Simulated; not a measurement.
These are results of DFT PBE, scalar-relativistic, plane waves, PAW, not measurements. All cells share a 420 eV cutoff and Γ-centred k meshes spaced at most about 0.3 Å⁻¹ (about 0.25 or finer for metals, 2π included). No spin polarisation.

All energies are static (0 K, no zero-point motion).

Compare these two cells of MgAu, each relaxed at this level.

A.

```xyz
2
Lattice="3.3055 0.0000 0.0000 0.0000 3.3055 0.0000 0.0000 0.0000 3.3055" Properties=species:S:1:pos:R:3 pbc="T T T"
Mg    1.6528    1.6528    1.6528
Au    0.0000    0.0000    0.0000
```

B.

```xyz
2
Lattice="0.0000 2.7602 2.7602 2.7602 0.0000 2.7602 2.7602 2.7602 0.0000" Properties=species:S:1:pos:R:3 pbc="T T T"
Mg    0.0000    0.0000    0.0000
Au    2.7602    2.7602    2.7602
```

Question: Which is lower in energy, and by how much?

Answer: A is lower, by 240 meV/atom. A has the caesium chloride type, space group Pm-3m (No. 221), 18.1 Å³/atom and no gap on its mesh; B has the rock salt type, space group Fm-3m (No. 225), 21.0 Å³/atom and no gap. Counting all near atoms (those within 1.25 times the shortest distance at each site; a plus sign parts nearer from farther groups), A has Mg 8+6, Au 8+6 and B has Mg 6, Au 6. The denser one is the lower, and pressure would at first widen the difference. In A, Mg has 8 Au at 2.86 Å and 6 Mg at 3.31 Å; Au has 8 Mg at 2.86 Å and 6 Au at 3.31 Å. In B, Mg is surrounded by 6 Au at 2.76 Å; Au is surrounded by 6 Mg at 2.76 Å. Origin: A, reached from a cell as deposited in COD, among other starts; B, invented. Shaken at random and relaxed again, A came back. Checks on A: no imaginary mode at Γ (other wave vectors untested).

Spin–orbit coupling, which can matter for Au, is left out. Cells without such a test can be saddle points.
